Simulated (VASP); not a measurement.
The system is SnS2 (Berndtite-2T).

```xyz
3
Lattice="3.6390 0.0000 0.0000 -1.8195 3.1515 0.0000 0.0000 0.0000 5.8680" Properties=species:S:1:pos:R:3 pbc="T T T"
Sn    0.0000    0.0000    0.0000
S     1.8195    1.0505    4.4010
S     0.0000    2.1010    1.4670
```

* Program: VASP 6.6.1
* Task: relaxation of cell and atoms
* Functional: vdW-DF2
* Potentials or basis: VASP PAW PBE potentials, release 64 (Sn_d, S)
* Cutoff: 600 eV
* k mesh: 8 × 8 × 5
* Occupations: fermi-dirac, width 0.05 eV
* Spin: no spin polarisation

At the start: pressure 10.0 GPa; volume 22.43 Å³/atom.

Problem. Where does the relaxation end?

Solution. Over 13 steps the energy falls by 87.2 meV/atom and the volume is 25.55 Å³/atom (+13.9 %); space group P-3m1 (No. 164, to 0.05 Å).

The path:
| step | energy change (eV) | largest force (eV/Å) | pressure (GPa) | volume (Å³) |
| --- | --- | --- | --- | --- |
| 1 | 0.0000 | 0.8510 | 9.98 | 67.30 |
| 2 | -0.1483 | 0.7635 | -4.07 | 81.84 |
| 3 | -0.2489 | 0.2587 | 0.07 | 75.47 |
| 4 | -0.2588 | 0.1216 | 0.03 | 75.84 |
| 5 | -0.2606 | 0.0309 | 0.01 | 76.09 |
| 6 | -0.2606 | 0.0354 | 0.01 | 76.08 |
| 7 | -0.2607 | 0.0265 | 0.05 | 76.09 |
| 8 | -0.2610 | 0.0087 | 0.14 | 76.12 |
| 9 | -0.2611 | 0.0269 | 0.31 | 76.17 |
| 10 | -0.2611 | 0.0131 | 0.25 | 76.15 |
| 11 | -0.2612 | 0.0121 | 0.23 | 76.20 |
| 12 | -0.2613 | 0.0081 | 0.17 | 76.35 |
| 13 | -0.2615 | 0.0003 | 0.07 | 76.64 |

Final structure:
```
Sn S
1.0
     3.82899    0.00000    0.00000
    -1.91450    3.31601    0.00000
     0.00000    0.00000    6.03633
Sn S
1 2
Direct
  0.00000 0.00000 0.00000
  0.66667 0.33333 0.75143
  0.33333 0.66667 0.24857
```

Caveat: the PAW data sets were made with another functional, which shifts forces and pressure a little; the volume moved by +14 % from the deposited cell, more than functionals usually miss.

Run time: the vdW-DF2 cell relaxation behind this (3 atoms in its input) took 18 min of wall time on one MPI rank of Intel Xeon Platinum 8259CL (Skylake/Cascade Lake). Launch command: `mpirun -np 1 vasp_std > vasp.out`. The host was shared with other jobs.
